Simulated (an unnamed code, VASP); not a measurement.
# One calculation of TiPt3, two programs

```
Ti Pt
1.0
     3.94818    0.00000    0.00000
     0.00000    3.94818    0.00000
     0.00000    0.00000    3.94818
Ti Pt
1 3
Cartesian
  0.0000 0.0000 0.0000
  0.0000 1.9741 1.9741
  1.9741 0.0000 1.9741
  1.9741 1.9741 0.0000
```

Alike in both runs: task relaxation of cell and atoms; functional PBE; k mesh 10 × 10 × 10; occupations gaussian, width 0.1 eV; no spin polarisation.

|  | VASP | unnamed code |
| --- | --- | --- |
| version | VASP 6.6.1 | unnamed code |
| potentials or method | VASP PAW PBE potentials, release 64 (Ti_sv, Pt) | scalar-relativistic, plane waves, PAW |
| plane-wave cutoff (eV) | 600 | 420 |
| valence electrons in the cell | 42 | 66 |

|  | VASP | unnamed code | unnamed code less VASP |
| --- | --- | --- | --- |
| gap on the k mesh at the Fermi level, each at its own relaxed structure (eV) | none | none | - |
| relaxed volume (Å³/atom) | 15.37 | 15.39 | +0.019 |
| relaxed cell length with the largest relative difference (Å) | 3.947 | 3.948 | +0.0016 |

A gap of «none» marks a metal or a gap that the smearing closes. The two sets of potentials don't hold the same shells in valence.

Spin-orbit coupling is left out, which matters for the levels of Pt.
